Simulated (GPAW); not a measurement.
# ZrS2 (P-3m1) in GPAW: notebook

The runs below take ZrS2 through band structure, with PBEsol, PBE, LDA.

All numbers are computed with GPAW 26.7.0; they aren't measurements. Logs are shortened: lines on timing, memory, paths and dates and some standing lists are left out, and cuts for length are marked. The log counts tension as positive stress, the text compression.

**Measured values to compare with.**

“Stress-Tuned Optical Transitions in Layered 1T-MX2 (M= Hf, Zr, Sn; X= S, Se) Crystals”, 2022, arxiv:2210.12074 quotes, for a bulk crystal of ZrS2: band gap 1.68 eV (indirect).

The results are compared with them further down.

## Step 1: The structure

Symmetry: P-3m1, No. 164, trigonal system. The conventional cell has a = 3.691 Å, b = 3.691 Å, c = 6.041 Å, α = 90.00°, β = 90.00°, γ = 120.00°. Zr (site symmetry -3m) has 6 S at 2.57 Å as nearest neighbours. S (site symmetry 3m) is surrounded by 3 Zr at 2.57 Å.

The cell is a database's computed one.

## Step 2: Band structure, PBEsol

File run.py:

```python
from ase.dft.bandgap import bandgap
from ase.io import read, write
from ase.units import GPa
from gpaw import GPAW, PW, setup_paths

setup_paths.insert(0, '.')

atoms = read('POSCAR')

calc = GPAW(mode=PW(600),
            xc='PBEsol',
            kpts={'size': (8, 8, 5), 'gamma': True},
            occupations={'name': 'fermi-dirac', 'width': 0.05},
            nbands=24,
            convergence={'density': 1e-05, 'energy': 1e-05},
            maxiter=150,
            txt='gpaw.txt')
atoms.calc = calc
energy = atoms.get_potential_energy()
forces = atoms.get_forces()
stress = atoms.get_stress()
calc.write('gs.gpw')
write('result.traj', atoms)
print(f'Energy: {energy:.6f} eV')
print('Forces (eV/A):')
print(forces.round(4))
print('Stress (GPa):', (stress / GPa).round(3))
print('Fermi level:', round(calc.get_fermi_level(), 4), 'eV')
print(f'Gap: {bandgap(calc)[0]:.4f} eV, direct: {bandgap(calc, direct=True)[0]:.4f} eV')

path = atoms.cell.bandpath('GMKGALHA,LM,KH', npoints=100, eps=1e-4)
bs_calc = calc.fixed_density(kpts=path, symmetry='off', nbands=39,
                             convergence={'bands': 'CBM+6.0', 'eigenstates': 1e-6}, txt='bands.txt')
bs = bs_calc.band_structure()
bs.write('bs.json')
print(f'Gap on the path: {bandgap(bs_calc)[0]:.4f} eV')
```

File POSCAR:

```
ZrS2
1.0
    3.6913825498      0.0000000000      0.0000000000
   -1.8456912749      3.1968310632      0.0000000000
    0.0000000000      0.0000000000      6.0410770100
Zr S
1 2
Direct
    0.0000000000      0.0000000000      0.0000000000
    0.3333333333      0.6666666667      0.2379099700
    0.6666666667      0.3333333333      0.7620900300
```

Potentials or basis: PAW data sets generated in the run's folder for this functional, pw.

The run is started by

```console
> gpaw-setup -f PBEsol S Zr
> OMP_NUM_THREADS=1 python run.py
```

gpaw.txt:

```text
__  _  _
 | _ |_)|_||  |
 |__||  | ||/\| - 26.7.0

Input parameters:
  mode=PW(ecut=600.0),
  convergence={'density': 1e-05, 'energy': 1e-05},
  kpts=MonkhorstPack(size=(8, 8, 5), gamma=True),
  maxiter=150,
  nbands=24,
  occupations=Occupations(name='fermi-dirac', width=0.05),
  xc=XC(name='PBEsol')

Diagonalizing LCAO Hamiltonian
Converting LCAO to pw mode

            S

        S

       Zr

Atoms  # Å, Bohr magnetons
|   | symbol |         x |        y |        z |    initial magnetic moments |
|---|--------|-----------|----------|----------|-----------------------------|
| 0 |     Zr |  0.000000 | 0.000000 | 0.000000 | ( 0.0000,  0.0000,  0.0000) |
| 1 |      S | -0.000000 | 2.131221 | 1.437232 | ( 0.0000,  0.0000,  0.0000) |
| 2 |      S |  1.845691 | 1.065610 | 4.603845 | ( 0.0000,  0.0000,  0.0000) |

Unit cell  # Å
| periodic |         x |        y |        z |  lengths |     angles |
|----------|-----------|----------|----------|----------|------------|
|      yes |  3.691383 | 0.000000 | 0.000000 | 3.691383 |  90.000000 |
|      yes | -1.845691 | 3.196831 | 0.000000 | 3.691383 |  90.000000 |
|      yes |  0.000000 | 0.000000 | 6.041077 | 6.041077 | 120.000000 |

Number of symmetries: 12
Symmetry operations  # r_c * U_cc + t_c -> r_c
|    | kind |            matrix            |
|----|------|------------------------------|
|  0 |  σ   |  1, 1, 0,  0,-1, 0,  0, 0, 1 |
|  1 |  S6  |  1, 1, 0, -1, 0, 0,  0, 0,-1 |
|  2 |  E   |  1, 0, 0,  0, 1, 0,  0, 0, 1 |
|  3 |  C2  |  1, 0, 0, -1,-1, 0,  0, 0,-1 |
|  4 |  C2  |  0, 1, 0,  1, 0, 0,  0, 0,-1 |
|  5 |  C3  |  0, 1, 0, -1,-1, 0,  0, 0, 1 |
|  6 |  S6  |  0,-1, 0,  1, 1, 0,  0, 0,-1 |
|  7 |  σ   |  0,-1, 0, -1, 0, 0,  0, 0, 1 |
|  8 |  σ   | -1, 0, 0,  1, 1, 0,  0, 0, 1 |
|  9 |  i   | -1, 0, 0,  0,-1, 0,  0, 0,-1 |
| 10 |  C3  | -1,-1, 0,  1, 0, 0,  0, 0, 1 |
| 11 |  C2  | -1,-1, 0,  0, 1, 0,  0, 0,-1 |

BZ-sampling:
  Number of BZ points: 320
  Number of IBZ points: 40

  Monkhorst-Pack size: [8, 8, 5]
  Monkhorst-Pack shift: [0.0625, 0.0625, 0.0]

K-points  # in reciprocal-cell coordinates
|     |                                coordinates |     weight |
|-----|--------------------------------------------|------------|
|   0 | (  0.00000000,   0.00000000,   0.00000000) | 0.00312500 |
|   1 | (  0.00000000,   0.00000000,   0.20000000) | 0.00625000 |
|   2 | (  0.00000000,   0.00000000,   0.40000000) | 0.00625000 |
|   3 | (  0.12500000,   0.00000000,  -0.40000000) | 0.01875000 |
|   4 | (  0.12500000,   0.00000000,  -0.20000000) | 0.01875000 |
|   5 | (  0.12500000,   0.00000000,   0.00000000) | 0.01875000 |
|   6 | (  0.12500000,   0.00000000,   0.20000000) | 0.01875000 |
|   7 | (  0.12500000,   0.00000000,   0.40000000) | 0.01875000 |
|   8 | (  0.25000000,  -0.12500000,   0.00000000) | 0.01875000 |
|   9 | (  0.25000000,  -0.12500000,   0.20000000) | 0.03750000 |
| ... |                                            |            |
|  39 | (  0.50000000,   0.50000000,   0.40000000) | 0.01875000 |

Plane wave coefficients: 2430
Cutoff: 600.0 eV

Spin-components: 1 (collinear spins)
Bands:           24
Projectors:      16
Spin-degeneracy: 2
Datatype:        complex128

Parallelization:
  kpt:    1
  domain: 1
  band:   1

Density:
  Valence electrons: 24.0
  Components: 1
  Grid points: [21 21 35]
  Charge: 0.0  # |e|

Potential:
  Grid points: [21 21 35]

species:
  Zr:
    name:    Zirconium
    Z:       40.0
    valence: 12
    core:    28
    charge:  0.0  # [|e|]
    compensation charges:
      type: gauss
      rc: 0.40  # [Å]
      lmax: 2
    cutoffs:
      filter: 2.39  # [Å]
      core: 1.59  # [Å]
    projectors
    | kind |    occ | energy [eV] | rcut [Å] |
    |------|--------|-------------|----------|
    |   4s |  2.000 |     -54.429 |    1.323 |
    |   5s |  2.000 |      -4.463 |    1.323 |
    |   4p |  6.000 |     -32.434 |    1.334 |
    |   5p |  0.000 |      -1.454 |    1.334 |
    |   4d |  2.000 |      -3.613 |    1.244 |
    |    d |        |      23.598 |    1.244 |

    Using partial waves for Zr as LCAO basis

  S:
    name:    Sulfur
    Z:       16.0
    valence: 6
    core:    10
    charge:  0.0  # [|e|]
    compensation charges:
      type: gauss
      rc: 0.24  # [Å]
      lmax: 2
    cutoffs:
      filter: 1.77  # [Å]
      core: 1.66  # [Å]
    projectors
    | kind |    occ | energy [eV] | rcut [Å] |
    |------|--------|-------------|----------|
    |   3s |  2.000 |     -17.192 |    0.974 |
    |   3p |  4.000 |      -6.978 |    0.979 |
    |    s |        |      10.020 |    0.974 |
    |    p |        |      20.234 |    0.979 |
    |    d |        |       0.000 |    0.900 |

    Using partial waves for S as LCAO basis

Reference energy: -119518.249540  # eV

eigensolver:
  PPCG
  Converge bands: occupied
  niter=2

density mixing:
  MSR1-Mixer
  Pratt-step length: 0.05
  Maximum mixing coefficient: 0.75
  Old densities: 10
  SVD Regularization: 0.005
  Good broyden scale: 1.0
  Trust region scale: 1.0
  Backstep threshold: 4.0
  History deletion threshold: 6.0
  Fourier metric: weight=20.0, sigma=0.015

occupation numbers:
  Fermi-Dirac:
    width: 0.0500  # eV

poisson solver:
  ecut: 4800.0  # eV

xc functional:
  name: PBEsol with 2 nearest neighbor stencil

convergence criteria:
- Maximum integral of absolute [dens]ity change: 1e-05 electrons / valence electron
- Maximum [total energy] change in last 3 cyles: 1e-05 eV / valence electron
- Maximum integral of absolute [eigenst]ate change: 4e-08 eV^2 / valence electron
maximum number of iterations: 150

SCF iterations
|iter     | |      energy | eigst |  dens |
|---------|-|-------------|-------|-------|
|iter:   1| |  -22.127874 | +0.19 |       |
|iter:   2| |  -21.970547 | -1.47 | -1.04 |
|iter:   3| |  -21.425706 | -1.17 | -1.09 |
|iter:   4| |  -21.408591 | -2.18 | -1.57 |
|iter:   5| |  -21.399670 | -2.88 | -1.81 |
|iter:   6| |  -21.397866 | -3.54 | -2.05 |
|iter:   7| |  -21.397868 | -5.09 | -3.31 |
|iter:   8| |  -21.397870c| -6.42 | -3.74 |
|iter:   9| |  -21.397870c| -7.90c| -4.62 |
|iter:  10| |  -21.397870c| -8.67c| -5.36c|

Converged in 10 steps
Energy contributions relative to reference atoms: (reference = -119518.249540)

Energy contributions:
  Kinetic:          13.635625
  Coulomb:         -17.960184
  Zero:              0.482521
  External:          0.000000
  Xc:              -17.555830
  Entropy:          -0.000003
  Spinorbit:         0.000000
  ----------------------------
  Free energy:     -21.397871
  Extrapolated:    -21.397870

dipole moment: (-6.748447, -11.688653, -22.088139)  # |e|*Ang

Fermi level: 4.963
Eigenvalues  # (at kpt = [0.000, 0.000, 0.000])
| band index |      eig [eV] | occ [0-2] |
|------------|---------------|-----------|
|          0 |       -44.413 |     2.000 |
|        ... |               |           |
|          4 |        -8.104 |     2.000 |
|          5 |        -6.689 |     2.000 |
|          6 |         0.221 |     2.000 |
|          7 |         1.700 |     2.000 |
|          8 |         1.700 |     2.000 |
|          9 |         4.391 |     2.000 |
[... 8 lines left out ...]
|         18 |        10.219 |     0.000 |
|         19 |        13.941 |     0.000 |
|        ... |               |           |
|         23 |        18.290 |     0.000 |

Gap: 0.981 eV
Transition (v -> c):
  (s=0, k=5, n=11, [0.12, 0.00, 0.00]) -> (s=0, k=39, n=12, [0.50, 0.50, 0.40])
Direct/indirect transitions are different
Direct gap: 1.579 eV
Transition at: (s=0, k=0, n=11, [0.00, 0.00, 0.00])

Forces  # eV/Ang
|        x |        y |        z |
|----------|----------|----------|
|  0.00000 |  0.00000 |  0.00000 |  # Zr   0
| -0.00000 |  0.00000 | -0.17340 |  # S    1
| -0.00000 | -0.00000 |  0.17340 |  # S    2

Stress tensor  # eV/Ang^3
|        x |        y |        z |
|----------|----------|----------|
| 0.021222 | 0.000000 | 0.000000 |
| 0.000000 | 0.021222 | 0.000000 |
| 0.000000 | 0.000000 | 0.009814 |

# Writing to gs.gpw (mode='')
```

Run time: 1.8 min. Hardware: 1 thread of Arm Neoverse V2, shared host; peak memory 0.43 GiB.

Results:

```yaml
Free_energy: -21.3979 eV
Pressure: -2.8 GPa
Largest_force: 0.173 eV/Å
Band_gap_on_the_k_mesh: 0.98 eV, indirect (least direct gap 1.58 eV)
Band_gap_along_the_path: 0.95 eV, indirect (least direct gap 1.58 eV)
```

Forces in eV/Å, atoms in the order of the input:
```
Zr   0.000  0.000  0.000
S    0.000  0.000 -0.173
S    0.000  0.000  0.173
```

Levels at the corners of the path, in eV from the valence-band top:
```tsv
point	band 9	band 10	band 11	band 12	band 13	band 14	band 15	band 16
Γ	-2.78	-0.09	-0.09	-0.05	1.52	1.52	2.36	4.99
M	-2.45	-2.38	-1.68	-1.18	1.13	3.19	3.45	5.67
K	-3.31	-1.99	-1.99	-1.44	2.12	3.14	3.14	4.96
Γ	-2.78	-0.09	-0.09	-0.05	1.52	1.52	2.36	4.99
A	-2.75	-1.62	-0.19	-0.19	1.50	1.50	2.68	5.28
L	-2.56	-2.22	-0.98	-0.80	0.95	3.19	3.45	5.28
H	-3.08	-1.88	-1.75	-1.75	2.22	2.88	2.88	5.48
A	-2.75	-1.62	-0.19	-0.19	1.50	1.50	2.68	5.28
L	-2.56	-2.22	-0.98	-0.80	0.95	3.19	3.45	5.28
M	-2.45	-2.38	-1.68	-1.18	1.13	3.19	3.45	5.67
K	-3.31	-1.99	-1.99	-1.44	2.12	3.14	3.14	4.96
H	-3.08	-1.88	-1.75	-1.75	2.22	2.88	2.88	5.48
```

Caveat: this functional lacks dispersion, which binds the layers, so the pressure and a relaxed spacing across them are unreliable.

## Step 3: Band structure, PBE

Edit run.py of step 2 so:

```diff
@@ -3,5 +3,3 @@
 from ase.units import GPa
-from gpaw import GPAW, PW, setup_paths
-
-setup_paths.insert(0, '.')
+from gpaw import GPAW, PW
 
@@ -10,3 +8,3 @@
 calc = GPAW(mode=PW(600),
-            xc='PBEsol',
+            xc='PBE',
             kpts={'size': (8, 8, 5), 'gamma': True},
```

POSCAR is that of step 2.

Potentials or basis: GPAW PAW data sets (gpaw-data 1.2.1), pw.

The run is started by

```console
> OMP_NUM_THREADS=1 python run.py
```

gpaw.txt:

```text
__  _  _
 | _ |_)|_||  |
 |__||  | ||/\| - 26.7.0

Input parameters:
  mode=PW(ecut=600.0),
  convergence={'density': 1e-05, 'energy': 1e-05},
  kpts=MonkhorstPack(size=(8, 8, 5), gamma=True),
  maxiter=150,
  nbands=24,
  occupations=Occupations(name='fermi-dirac', width=0.05),
  xc=XC(name='PBE')

Diagonalizing LCAO Hamiltonian
Converting LCAO to pw mode

            S

        S

       Zr

Atoms  # Å, Bohr magnetons
|   | symbol |         x |        y |        z |    initial magnetic moments |
|---|--------|-----------|----------|----------|-----------------------------|
| 0 |     Zr |  0.000000 | 0.000000 | 0.000000 | ( 0.0000,  0.0000,  0.0000) |
| 1 |      S | -0.000000 | 2.131221 | 1.437232 | ( 0.0000,  0.0000,  0.0000) |
| 2 |      S |  1.845691 | 1.065610 | 4.603845 | ( 0.0000,  0.0000,  0.0000) |

Unit cell  # Å
| periodic |         x |        y |        z |  lengths |     angles |
|----------|-----------|----------|----------|----------|------------|
|      yes |  3.691383 | 0.000000 | 0.000000 | 3.691383 |  90.000000 |
|      yes | -1.845691 | 3.196831 | 0.000000 | 3.691383 |  90.000000 |
|      yes |  0.000000 | 0.000000 | 6.041077 | 6.041077 | 120.000000 |

Number of symmetries: 12
Symmetry operations  # r_c * U_cc + t_c -> r_c
|    | kind |            matrix            |
|----|------|------------------------------|
|  0 |  σ   |  1, 1, 0,  0,-1, 0,  0, 0, 1 |
|  1 |  S6  |  1, 1, 0, -1, 0, 0,  0, 0,-1 |
|  2 |  E   |  1, 0, 0,  0, 1, 0,  0, 0, 1 |
|  3 |  C2  |  1, 0, 0, -1,-1, 0,  0, 0,-1 |
|  4 |  C2  |  0, 1, 0,  1, 0, 0,  0, 0,-1 |
|  5 |  C3  |  0, 1, 0, -1,-1, 0,  0, 0, 1 |
[... 141 lines left out ...]
|iter:   1| |  -21.065496 | +0.18 |       |
|iter:   2| |  -20.891928 | -1.48 | -1.02 |
|iter:   3| |  -20.321808 | -1.14 | -1.07 |
|iter:   4| |  -20.313125 | -2.17 | -1.55 |
|iter:   5| |  -20.308512 | -2.86 | -1.81 |
|iter:   6| |  -20.307386 | -3.34 | -2.02 |
|iter:   7| |  -20.307400 | -4.90 | -3.26 |
|iter:   8| |  -20.307403c| -6.21 | -3.66 |
|iter:   9| |  -20.307403c| -7.66c| -4.67 |
|iter:  10| |  -20.307403c| -8.40c| -5.34c|

Converged in 10 steps
Energy contributions relative to reference atoms: (reference = -119608.811030)

Energy contributions:
  Kinetic:          17.342699
  Coulomb:         -21.122261
  Zero:              0.479616
  External:          0.000000
  Xc:              -17.007456
  Entropy:          -0.000002
  Spinorbit:         0.000000
  ----------------------------
  Free energy:     -20.307404
  Extrapolated:    -20.307403

dipole moment: (-6.737529, -11.669742, -22.052405)  # |e|*Ang

Fermi level: 5.069
Eigenvalues  # (at kpt = [0.000, 0.000, 0.000])
| band index |      eig [eV] | occ [0-2] |
|------------|---------------|-----------|
|          0 |       -44.448 |     2.000 |
|        ... |               |           |
|          4 |        -8.028 |     2.000 |
|          5 |        -6.636 |     2.000 |
|          6 |         0.353 |     2.000 |
|          7 |         1.785 |     2.000 |
|          8 |         1.785 |     2.000 |
|          9 |         4.456 |     2.000 |
[... 8 lines left out ...]
|         18 |        10.444 |     0.000 |
|         19 |        14.111 |     0.000 |
|        ... |               |           |
|         23 |        18.440 |     0.000 |

Gap: 1.054 eV
Transition (v -> c):
  (s=0, k=5, n=11, [0.12, 0.00, 0.00]) -> (s=0, k=39, n=12, [0.50, 0.50, 0.40])
Direct/indirect transitions are different
Direct gap: 1.635 eV
Transition at: (s=0, k=0, n=11, [0.00, 0.00, 0.00])

Forces  # eV/Ang
|        x |       y |        z |
|----------|---------|----------|
| -0.00000 | 0.00000 |  0.00000 |  # Zr   0
| -0.00000 | 0.00000 |  0.01584 |  # S    1
|  0.00000 | 0.00000 | -0.01584 |  # S    2

Stress tensor  # eV/Ang^3
|        x |        y |         z |
|----------|----------|-----------|
| 0.001213 | 0.000000 |  0.000000 |
| 0.000000 | 0.001213 |  0.000000 |
| 0.000000 | 0.000000 | -0.005718 |

# Writing to gs.gpw (mode='')
```

It took 1.8 min on 1 thread of Arm Neoverse V2, shared host; peak memory 0.43 GiB.

Results:

| Item | Value |
| --- | --- |
| Free energy | -20.3074 eV |
| Pressure | 0.2 GPa |
| Largest force | 0.016 eV/Å |
| Band gap on the k mesh | 1.05 eV, indirect (least direct gap 1.63 eV) |
| Band gap along the path | 1.03 eV, indirect (least direct gap 1.63 eV) |

Forces in eV/Å, atoms in the order of the input:
```
Zr   0.000  0.000  0.000
S    0.000  0.000  0.016
S    0.000  0.000 -0.016
```

Stress tensor (GPa, compression positive):
```
-0.19  0.00  0.00
 0.00 -0.19  0.00
 0.00  0.00  0.92
```

Levels at the corners of the path, in eV from the valence-band top:
```csv
point,band 9,band 10,band 11,band 12,band 13,band 14,band 15,band 16
Γ,-2.76,-0.09,-0.09,-0.05,1.58,1.58,2.43,5.00
M,-2.44,-2.34,-1.65,-1.17,1.19,3.23,3.49,5.67
K,-3.26,-1.97,-1.97,-1.42,2.19,3.18,3.18,4.99
Γ,-2.76,-0.09,-0.09,-0.05,1.58,1.58,2.43,5.00
A,-2.74,-1.57,-0.19,-0.19,1.56,1.56,2.74,5.28
L,-2.55,-2.20,-0.98,-0.79,1.03,3.23,3.49,5.29
H,-3.03,-1.85,-1.74,-1.74,2.29,2.93,2.93,5.50
A,-2.74,-1.57,-0.19,-0.19,1.56,1.56,2.74,5.28
L,-2.55,-2.20,-0.98,-0.79,1.03,3.23,3.49,5.29
M,-2.44,-2.34,-1.65,-1.17,1.19,3.23,3.49,5.67
K,-3.26,-1.97,-1.97,-1.42,2.19,3.18,3.18,4.99
H,-3.03,-1.85,-1.74,-1.74,2.29,2.93,2.93,5.50
```

Caveat: this functional lacks dispersion, which binds the layers, so the pressure and a relaxed spacing across them are unreliable.

## Step 4: Band structure, PBE, spin-orbit coupling, no magnetisation

Edit run.py of step 3 so:

```diff
@@ -1,7 +1,17 @@
+import numpy as np
+from ase import Atoms
 from ase.dft.bandgap import bandgap
-from ase.io import read, write
+from ase.io import write
 from ase.units import GPa
 from gpaw import GPAW, PW
+from gpaw.spinorbit import soc_eigenstates
 
-atoms = read('POSCAR')
+atoms = Atoms(['Zr', 'S', 'S'],
+              cell=[[3.6913825498, 0.0, 0.0],
+                    [-1.8456912749, 3.1968310632, 0.0],
+                    [0.0, 0.0, 6.04107701]],
+              scaled_positions=[[0.0, 0.0, 0.0],
+                                [0.3333333333, 0.6666666667, 0.23790997],
+                                [0.6666666667, 0.3333333333, 0.76209003]],
+              pbc=True)
 
@@ -9,3 +19,3 @@
             xc='PBE',
-            kpts={'size': (8, 8, 5), 'gamma': True},
+            kpts={'size': (6, 6, 4), 'gamma': True},
             occupations={'name': 'fermi-dirac', 'width': 0.05},
@@ -28,3 +38,3 @@
 
-path = atoms.cell.bandpath('GMKGALHA,LM,KH', npoints=100, eps=1e-4)
+path = atoms.cell.bandpath('GMKGALHA,LM,KH', npoints=60, eps=1e-4)
 bs_calc = calc.fixed_density(kpts=path, symmetry='off', nbands=39,
@@ -34 +44,7 @@
 print(f'Gap on the path: {bandgap(bs_calc)[0]:.4f} eV')
+
+soc = soc_eigenstates(bs_calc, theta=90, phi=0)
+np.savetxt('soc_bands.dat', soc.eigenvalues(), fmt='%.4f')
+mesh = soc_eigenstates('gs.gpw', theta=90, phi=0)
+np.savetxt('soc_mesh.dat', mesh.eigenvalues(), fmt='%.4f')
+print('Fermi level with spin-orbit coupling:', round(mesh.fermi_level, 4), 'eV')
```

The run is started by

```console
> OMP_NUM_THREADS=1 python run.py
```

Wall time 66 s (1 thread of Arm Neoverse V2, shared host); peak memory 0.35 GiB.

It converged, with:

* Free energy: -20.3002 eV
* Pressure: 0.2 GPa
* Largest force: 0.009 eV/Å
* Band gap on the k mesh: 1.05 eV, indirect (least direct gap 1.60 eV)
* Band gap along the path: 1.02 eV, indirect (least direct gap 1.60 eV)

Forces on the atoms (eV/Å):
```
Zr   0.000  0.000  0.000
S    0.000  0.000  0.009
S    0.000  0.000 -0.009
```

Stress tensor (GPa, compression positive):
```
-0.10  0.00  0.00
 0.00 -0.10  0.00
 0.00  0.00  0.87
```

Levels at the corners of the path, in eV from the valence-band top:
| point | band 21 | band 22 | band 23 | band 24 | band 25 | band 26 | band 27 | band 28 |
| --- | --- | --- | --- | --- | --- | --- | --- | --- |
| Γ | -0.05 | -0.05 | -0.03 | -0.03 | 1.57 | 1.57 | 1.58 | 1.58 |
| M | -1.66 | -1.66 | -1.17 | -1.17 | 1.19 | 1.19 | 3.22 | 3.22 |
| K | -1.97 | -1.97 | -1.42 | -1.42 | 2.18 | 2.18 | 3.13 | 3.13 |
| Γ | -0.05 | -0.05 | -0.03 | -0.03 | 1.57 | 1.57 | 1.58 | 1.58 |
| A | -0.23 | -0.23 | -0.15 | -0.15 | 1.55 | 1.55 | 1.55 | 1.55 |
| L | -0.99 | -0.99 | -0.78 | -0.78 | 1.02 | 1.02 | 3.21 | 3.21 |
| H | -1.75 | -1.75 | -1.74 | -1.74 | 2.27 | 2.27 | 2.89 | 2.89 |
| A | -0.23 | -0.23 | -0.15 | -0.15 | 1.55 | 1.55 | 1.55 | 1.55 |
| L | -0.99 | -0.99 | -0.78 | -0.78 | 1.02 | 1.02 | 3.21 | 3.21 |
| M | -1.66 | -1.66 | -1.17 | -1.17 | 1.19 | 1.19 | 3.22 | 3.22 |
| K | -1.97 | -1.97 | -1.42 | -1.42 | 2.18 | 2.18 | 3.13 | 3.13 |
| H | -1.75 | -1.75 | -1.74 | -1.74 | 2.27 | 2.27 | 2.89 | 2.89 |

Caveat: spin-orbit coupling was added after a scalar SCF, so levels and gaps hold it while energy, forces, pressure and moments don't; this program's spin-orbit splittings come out too wide for heavy elements; this functional lacks dispersion, which binds the layers, so the pressure and a relaxed spacing across them are unreliable.

[end of part 1 of 2]
